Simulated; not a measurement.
Crystal: LuSi2Rh2.

```
CELL_PARAMETERS angstrom
-2.00250 2.00250 4.91500
2.00250 -2.00250 4.91500
2.00250 2.00250 -4.91500
ATOMIC_POSITIONS crystal
Lu 0.00000 0.00000 0.00000
Rh 0.25000 0.75000 0.50000
Rh 0.75000 0.25000 0.50000
Si 0.63800 0.63800 0.00000
Si 0.36200 0.36200 0.00000
```

Base run:

- Program: an electronic-structure code
- Functional: r2SCAN
- Potentials or basis: built-in PAW
- Cutoff: 500 eV
- Density cutoff: 2000 eV
- k mesh: 9 × 9 × 9
- Occupations: fermi-dirac, width 0.05 eV
- Spin: no spin polarisation

Its results: band gap on the k mesh none (metal or under the smearing width); pressure 8.7 GPa; largest force 3.258 eV/Å.

Question: The run is repeated on the same cell with these changes: functional from r2SCAN to BLYP; cutoff from 500 eV to 420 eV; density cutoff from 2000 eV to 1680 eV. What comes out?

Answer: Band gap on the k mesh none (metal or under the smearing width); pressure 18.8 GPa; largest force 3.530 eV/Å.

Caveats: the PAW data sets come from PBE, with cores solved anew for the run's functional, which leaves a small shift of forces and pressure; forces of over 1 eV/Å show positions far from the minimum, so gaps and moduli don't describe the material at rest (some runs); the potentials were made for another functional, which shifts forces and pressure (some runs); so large a pressure means that the cell lies far from this level's equilibrium, or that cutoff or potentials fall short (some runs).

Not every run made on this cell is shown here.

Wall times with 5 atoms in the input: BLYP band structure, 9.5 s; r2SCAN band structure, 16 s. They ran on 2 threads of Intel Xeon 6975P-C (Granite Rapids). Launch command: `dft run input.yaml --threads 2 --pin off --max-ram 5632MiB --backend cpu --events-out ev --progress --plain --runs-dir out`. Each time covers all that its run computed. The hosts were shared, so the times are rough. The program was a development build.
